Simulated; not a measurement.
# Si: the effect of functional

Crystal: Si.

```
CELL_PARAMETERS angstrom
-3.39067 3.39067 1.96009
3.39067 -3.39067 1.96009
3.39067 3.39067 -1.96009
ATOMIC_POSITIONS crystal
Si 0.82120 0.17880 0.00000
Si 0.17880 0.82120 0.00000
Si 0.82120 0.82120 0.64240
Si 0.17880 0.17880 0.35760
```

This isn't the form of Si at room conditions, which is diamond.

The cell isn't the ideal one: volume scaled by 1.06.

Alike in all runs:

```yaml
Program: an electronic-structure code
Task: single point
Potentials_or_basis: all-electron LAPW, scalar-relativistic
Basis_error_allowed: 0.002 eV/atom
k_mesh: 8 × 8 × 8
Occupations: fermi-dirac, width 0.05 eV
Spin: no spin polarisation
```

```csv
functional,cutoff,gap on the mesh (eV),pressure (GPa),largest force (eV/Å)
LDA,188 eV (chosen from the basis error),0.14,-6.0,0.10
PBEsol,187 eV (chosen from the basis error),?,?,?
r2SCAN,187 eV (chosen from the basis error),0.47,-4.5,0.08
```

**Question.** What does the run with functional PBEsol give?

**Answer.** gap on the mesh 0.17 eV; pressure -4.7 GPa; largest force 0.09 eV/Å.

A k mesh can miss the band edges.

Wall-clock times with 4 atoms in the input: LDA single point, 8.5 s on 2 threads of Arm Neoverse V2; PBEsol single point, 9.1 s on 2 threads of Arm Neoverse V1; r2SCAN single point, 9.5 s on 2 threads of Arm Neoverse V2. Each time covers all that its run computed. The hosts were shared with other jobs. The program was a development build.
